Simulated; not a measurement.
Input deck for the program, then the block of the output on the nuclei.

The cell is a computed structure from the Materials Project (it need not be an observed phase).

```yaml
crystal:
  lattice:
    - [7.328334, 0.0, 0.0]
    - [0.0, 7.696786, 0.0]
    - [0.0, 0.0, 7.740013]
  atoms:
    - { symbol: K, position: [0.169655, 0.252564, 0.31275] }
    - { symbol: K, position: [0.330345, 0.747436, 0.81275] }
    - { symbol: K, position: [0.830345, 0.752564, 0.18725] }
    - { symbol: K, position: [0.669655, 0.247436, 0.68725] }
    - { symbol: H, position: [0.614967, 0.64614, 0.569557] }
    - { symbol: H, position: [0.385033, 0.14614, 0.930443] }
    - { symbol: H, position: [0.432734, 0.522938, 0.427825] }
    - { symbol: H, position: [0.932734, 0.977062, 0.572175] }
    - { symbol: H, position: [0.114967, 0.85386, 0.430443] }
    - { symbol: H, position: [0.885033, 0.35386, 0.069557] }
    - { symbol: H, position: [0.067266, 0.477062, 0.927825] }
    - { symbol: H, position: [0.567266, 0.022938, 0.072175] }
    - { symbol: P, position: [0.323495, 0.732229, 0.265497] }
    - { symbol: P, position: [0.176505, 0.267771, 0.765497] }
    - { symbol: P, position: [0.823495, 0.767771, 0.734503] }
    - { symbol: P, position: [0.676505, 0.232229, 0.234503] }
    - { symbol: O, position: [0.78707, 0.393335, 0.149874] }
    - { symbol: O, position: [0.925468, 0.848168, 0.562811] }
    - { symbol: O, position: [0.692518, 0.902643, 0.801462] }
    - { symbol: O, position: [0.71293, 0.606665, 0.649874] }
    - { symbol: O, position: [0.574532, 0.151832, 0.062811] }
    - { symbol: O, position: [0.307482, 0.402643, 0.698538] }
    - { symbol: O, position: [0.192518, 0.597357, 0.198538] }
    - { symbol: O, position: [0.03732, 0.189302, 0.644839] }
    - { symbol: O, position: [0.074532, 0.348168, 0.937189] }
    - { symbol: O, position: [0.425468, 0.651832, 0.437189] }
    - { symbol: O, position: [0.21293, 0.893335, 0.350126] }
    - { symbol: O, position: [0.53732, 0.310698, 0.355161] }
    - { symbol: O, position: [0.28707, 0.106665, 0.850126] }
    - { symbol: O, position: [0.96268, 0.689302, 0.855161] }
    - { symbol: O, position: [0.46268, 0.810698, 0.144839] }
    - { symbol: O, position: [0.807482, 0.097357, 0.301462] }
kpoints:
  mp_grid: { grid: [3, 3, 3] }
scf:
  occupations: { method: fermi_dirac, width: 0.02 }
hamiltonian:
  xc: r2scan
  pseudopotentials: { kind: paw }
output:
  forces: true
  stress: true
  populations: true
  efg:
    quadrupole_moments_barn: { K: 0.0603, H: 0.00285783, O: -0.02558 }
    contact_densities: true
```

```sh
dft run input.yaml --threads 1 --pin off --max-ram 2560MiB --backend cpu --events-out ev --progress --plain --runs-dir out
```

Of the output, the block on the nuclei alone is shown; the set-up, the SCF iterations, energies, forces and stress are cut. One atom of each set with nearly equal values is shown.

```
--- PAW observables at the nuclei: V_zz in 10²¹ V/m², potentials from the cell's mean, atoms counted from 1 ---
  atom   1  K  V_zz =    -2.099941   η = 0.8274   by run symmetry: allowed   C_q = -3.0618 MHz
            electrostatic potential = -2062.435531 V   contact ρ = 34722.573636 e/Å³
  atom   5  H  V_zz =    +2.967033   η = 0.1121   by run symmetry: allowed   C_q = +0.2050 MHz
            electrostatic potential = -34.242689 V   contact ρ = 2.715500 e/Å³
  atom   7  H  V_zz =    +3.077966   η = 0.1680   by run symmetry: allowed   C_q = +0.2127 MHz
            electrostatic potential = -34.242795 V   contact ρ = 2.683808 e/Å³
  atom  13  P  V_zz =    -6.710584   η = 0.5537   by run symmetry: allowed
            electrostatic potential = -1485.235562 V   contact ρ = 15983.180530 e/Å³
  atom  17  O  V_zz =   +12.248491   η = 0.8650   by run symmetry: allowed   C_q = -7.5760 MHz
            electrostatic potential = -616.425393 V   contact ρ = 2150.612638 e/Å³
  atom  18  O  V_zz =   -12.377812   η = 0.9237   by run symmetry: allowed   C_q = +7.6559 MHz
            electrostatic potential = -616.258825 V   contact ρ = 2150.461406 e/Å³
  atom  19  O  V_zz =    +7.998029   η = 0.0624   by run symmetry: allowed   C_q = -4.9470 MHz
            electrostatic potential = -618.265095 V   contact ρ = 2152.529972 e/Å³
  atom  24  O  V_zz =    +8.794707   η = 0.0797   by run symmetry: allowed   C_q = -5.4397 MHz
            electrostatic potential = -618.062291 V   contact ρ = 2151.949280 e/Å³
```

Hardware: 1 thread of Arm Neoverse V2 (aarch64; 8 cores open to the job, memory cap 2.5 GiB, no GPU), a shared host with a load of 0.8 a core. Wall time 2.5 min, CPU time 2.5 min, peak memory 1.4 GiB.

The largest force is 0.8 eV/Å, so the atoms aren't at the calculated equilibrium and relaxing them would move these values.
